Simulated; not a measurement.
## Point defect: Bi on an In site in InP

The calculation used DFT PBE, scalar-relativistic, plane waves, PAW. Settings: 420 eV cutoff, 2×2×2 k-mesh, shifted by half a step, Gaussian smearing of 0.01 eV, collinear spin in charge +1 alone.

Host crystal, relaxed:

```
In P
1.0
     4.20628    0.00000    0.00000
    -2.10314    3.64274    0.00000
     0.00000    0.00000    6.90505
In P
2 2
Direct
  0.66667 0.33333 0.50017
  0.33333 0.66667 0.00017
  0.66667 0.33333 0.87483
  0.33333 0.66667 0.37483
```

Supercell of 48 atoms, rows in host cell vectors: -2 0 -1; 2 2 -1; 0 -2 -1. Atoms relax at the host's cell, keeping the symmetry that the supercell leaves at the site. The cell is small, so energies carry finite-size errors of tenths of an eV. The host's Kohn–Sham gap is 0.50 eV. Atoms are taken from and returned to the elements' standard states. Charged cells are corrected for image charges with the computed static dielectric tensor (mean 14.2) and aligned with the host's potential at far atoms (alignment terms reach 0.14 eV). No band-filling term is added, and the Fermi level counts from the host's valence band top.

Spin-orbit coupling is left out, which matters for the bands and energies of heavy elements.

Defect: Bi on an In site set at (0.667, 0.333, 0.500) of the host cell. Before relaxation its nearest neighbours are 3 P at 2.58 Å, 1 P at 2.59 Å.

| charge | E_f at the valence band top (eV) | over the neutral state (eV) | moment (μB) | largest move (Å) | atoms near the site |
| --- | --- | --- | --- | --- | --- |
| +2 | 1.47 | -0.08 | 0.00 | 0.08 | 3 P at 2.65 Å, 1 P at 2.66 Å |
| +1 | 1.31 | -0.24 | 1.00 | 0.14 | 3 P at 2.72 Å, 1 P at 2.73 Å |
| 0 | 1.55 | 0.00 | 0.00 | 0.20 | 3 P at 2.77 Å, 1 P at 2.78 Å |

Among the charges computed the stable one is +1 at the valence band top, changing to 0 at 0.24 eV. In charge +2 the extra carrier would gain by moving to a band edge of the host, so it isn't bound in the gap.

Time and hardware: 7 of the runs behind this took 5.6 s to 8.1 min of wall time each (median 33 s), on 1 to 4 threads of Arm Neoverse V1 (where recorded). Among them: PBE single point, 33 s on 4 threads; PBE relaxation (3 runs), 3.2 to 8.1 min each on 4 threads. Launch command of the longest: `dft run input.yaml --threads 4 --pin off --max-ram 6144MiB --backend cpu --events-out ev --progress --plain --runs-dir out`. Each time covers all that its run computed. Some machines were shared, so the times are rough. The program was a development build.
